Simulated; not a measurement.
Crystal: GaSe.

```xyz
4
Lattice="1.8871 1.0895 8.7047 -1.8871 1.0895 8.7047 0.0000 -2.1790 8.7047" Properties=species:S:1:pos:R:3 pbc="T T T"
Se    0.0000    0.0000   15.0411
Se    0.0000    0.0000   19.7859
Ga    0.0000    0.0000   24.9008
Ga    0.0000    0.0000    1.2225
```

Measurements of this composition are mostly on another form, of space group No. 187.

Program: an electronic-structure code. Alike in all runs: task single point; level HSE06 form with a typed share of exact exchange; potentials or basis built-in PAW; no spin polarisation; cell as given; k mesh 4 × 4 × 4; cutoff (eV) 420; smearing fermi-dirac 0.05 eV; the mesh is coarse, so values aren't converged.

Order these runs on this cell by their band gap on the k mesh, lowest first.
A. share of exact exchange 0.4
B. share of exact exchange 0.5
C. share of exact exchange 0.3
D. share of exact exchange 0.1
E. share of exact exchange 0.05

E (1.51 eV), D (1.68 eV), C (2.45 eV), A (2.86 eV), B (3.24 eV).

Caveats: all runs use coarse meshes.

A k mesh can miss the band edges.

Time and hardware: 5 timed runs behind this (inputs of 4 atoms) needed 90 s to 2.5 min of wall time each (median 2 min), on 2 threads of Intel Xeon at 2.7 GHz. The hosts were shared, and the program was a development build.
